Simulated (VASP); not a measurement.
Here is a VASP 6.6.1 calculation.

File INCAR:

```
SYSTEM = CsI
PREC     = Accurate       ! precision mode
ENCUT    = 520            ! plane-wave cutoff, eV
EDIFF    = 1E-7           ! SCF threshold, eV
ISMEAR   = 0              ! smearing method
SIGMA    = 0.01           ! smearing width, eV
LREAL    = .False.        ! projectors in reciprocal space
LASPH    = .True.         ! aspherical terms in the spheres
NELM     = 100            ! most SCF steps
ALGO     = Normal         ! electronic algorithm
ISIF     = 2              ! what is computed and relaxed
LWAVE    = .False.        ! write WAVECAR
LCHARG   = .True.         ! write CHGCAR
GGA      = PE             ! functional
LELF     = .True.         ! ELF
LVHAR    = .True.       
NBANDS   = 15             ! bands
```

The input KPOINTS:

```
regular mesh
0
Gamma
  4 4 4
  0 0 0
```

POSCAR

```
CsI
1.0
    0.0000000000      3.9050812500      3.9050812500
    3.9050812500      0.0000000000      3.9050812500
    3.9050812500      3.9050812500      0.0000000000
Cs I
1 1
Direct
    0.0000000000      0.0000000000      0.0000000000
    0.5000000000      0.5000000000      0.5000000000
```

Potentials or basis: VASP PAW PBE potentials, release 64 (Cs_sv, I).

Command:

```bash
$ cat potpaw_PBE.64/Cs_sv/POTCAR potpaw_PBE.64/I/POTCAR > POTCAR
$ mpirun -np 1 vasp_std > vasp.out
```

**Question.** Predict the band gap on the k mesh.

**Answer.** 3.90 eV, direct.

**Question.** What does it give for the pressure?

**Answer.** 0.2 GPa.

Caveat: spin-orbit coupling is left out, which moves the levels of the heavy elements.

Timing: the PBE single point behind this (2 atoms in its input) needed 21 s of wall time on one MPI rank of AMD EPYC 7R13 (Zen 3). The host was shared, so the time is rough.
